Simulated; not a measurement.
## ScPt3 under pressure

Theory: DFT PBEsol, scalar-relativistic, plane waves, PAW. (420 eV cutoff, 10×10×10 k-mesh, Gaussian smearing of 0.10 eV, no spin polarisation)

Starting point, cell and atoms relaxed:

```
Sc Pt
1.0
     3.95143    0.00000    0.00000
     0.00000    3.95143    0.00000
     0.00000    0.00000    3.95143
Sc Pt
1 3
Cartesian
  0.0000 0.0000 0.0000
  0.0000 1.9757 1.9757
  1.9757 0.0000 1.9757
  1.9757 1.9757 0.0000
```

Cell and atoms are relaxed at each pressure within the symmetry of the start, at zero temperature, so transitions that lower the symmetry aren't seen. The k-mesh given is that at zero pressure and may differ at others. a, b and c are the lengths of the cell vectors above.

Spin–orbit coupling is left out, which can shift energies with elements as heavy as these.

```
P (GPa) V (Å³/atom) V/V0  a (Å) b (Å) c (Å)
     -2        15.56  1.009  3.963  3.963  3.963
      0        15.42  1.000  3.951  3.951  3.951
      2        15.29  0.991  3.940  3.940  3.940
      5        15.11  0.979  3.924  3.924  3.924
     10        14.83  0.961  3.900  3.900  3.900
     20        14.34  0.930  3.857  3.857  3.857
     40        13.58  0.880  3.787  3.787  3.787
```

(1) What bulk modulus and pressure derivative fit these points?

Results:

(1) A third-order Birch–Murnaghan fit gives B0 = 230 GPa and B0' = 4.8.

Run times: 7 of the runs behind this (inputs of 4 atoms) took 6.6 to 34 s of wall time each (median 9.2 s), on one thread of AMD EPYC 9R45 (Zen 5) or Arm Neoverse V1. For example: PBEsol cell relaxation, 34 s. Launch command of the longest: `dft run input.yaml --threads 1 --pin off --max-ram 3072MiB --backend cpu --events-out ev --progress --plain --runs-dir out`. The hosts were shared, and the program was a development build.
